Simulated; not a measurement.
input.yaml for ScCu

```yaml
crystal:
  lattice:
    - [3.256, 0.0, 0.0]
    - [0.0, 3.256, 0.0]
    - [0.0, 0.0, 3.256]
  atoms:
    - { symbol: Sc, position: [0.5, 0.5, 0.5] }
    - { symbol: Cu, position: [0.0, 0.0, 0.0] }
basis:
  ecutwfc: "16 Ha"
kpoints:
  mp_grid: { grid: [8, 8, 8] }
hamiltonian:
  xc: lda
scf:
  occupations: { method: gaussian, width: 0.1 }
output:
  forces: true
  stress: true
  eigenvalues: true
```

Command:

```bash
dft run input.yaml --threads 1 --pin off --max-ram 1331MiB --backend cpu --events-out ev --progress --plain --runs-dir out
```

From the log (HF is the Harris–Foulkes energy, dr2 the density residual in eV):

```text
Pseudopotential: Sc, paw, valence charge 11, recommended cutoff 420 eV (normal)
Pseudopotential: Cu, paw, valence charge 19, recommended cutoff 420 eV (normal)
Crystal: 2 atoms, lattice volume = 34.519 Å³
Basis set: ecut = 435.3821 eV, 739 PW (Γ)
Bands: 19, of which v1, the nominal top of the filled ones, is band 15 counted from 1 (14 counted from 0)
Symmetry: 48 space group operations
Space group: Pm-3m (ITA 221), of the structure as read, at distance tolerance 3.3e-5 Å
k-points: 35 of 512
PAW frozen core: Sc, regenerated for the run's functional, and the local potential with it (the file was generated under x = pbe(κ = 0.804, μ = 0.2195), c = pbe(β = 0.0667))
PAW frozen core: Cu, regenerated for the run's functional, and the local potential with it (the file was generated under x = pbe(κ = 0.804, μ = 0.2195), c = pbe(β = 0.0667))
Initial density: superposition of atomic densities, corrected by the library's trained network
SCF iter   1: HF=-8645.235523 eV  Δρ=1.47e-2  dr2=3.61e-2
SCF iter   2: HF=-8645.227883 eV  Δρ=3.22e-3  dr2=4.56e-3
SCF iter   3: HF=-8645.226750 eV  Δρ=1.19e-3  dr2=3.51e-4
SCF iter   4: HF=-8645.226681 eV  Δρ=3.40e-4  dr2=1.22e-5
SCF iter   5: HF=-8645.226690 eV  Δρ=1.27e-5  dr2=4.91e-8
SCF iter   6: F=-8645.226690 eV  HF=-8645.226690 eV  Δρ=3.74e-6  dr2=2.45e-9
SCF 1 converged in 6 iterations: F = -8645.226690 eV  dr2 = 2.45e-9
SCF converged after 6 iterations
Free energy (F): -8645.226690 eV
E sigma→0 (E₀):  -8645.220829 eV
Entropy (-TS):   -0.011721 eV (-5.861 meV/atom)
Fermi energy:    12.373398 eV
--- Forces (eV/Å), atoms counted from 1 ---
  atom   1  Sc     0.00000000     0.00000000     0.00000000
  atom   2  Cu    -0.00000000     0.00000000    -0.00000000
--- Stress (GPa, compression-positive) ---
       -7.625607       0.000000       0.000000
        0.000000      -7.625607       0.000000
        0.000000       0.000000      -7.625607
  P = ⅓ Tr σ = -7.6256 GPa (-76.256 kbar)
```

Settings here are deliberately varied, not converged.

Wall times with 2 atoms in the input: PBE single point, 1.5 s; LDA single point, 1.9 s. They ran on one thread (processor not recorded). Each time covers all that its run computed. The program was a development build.
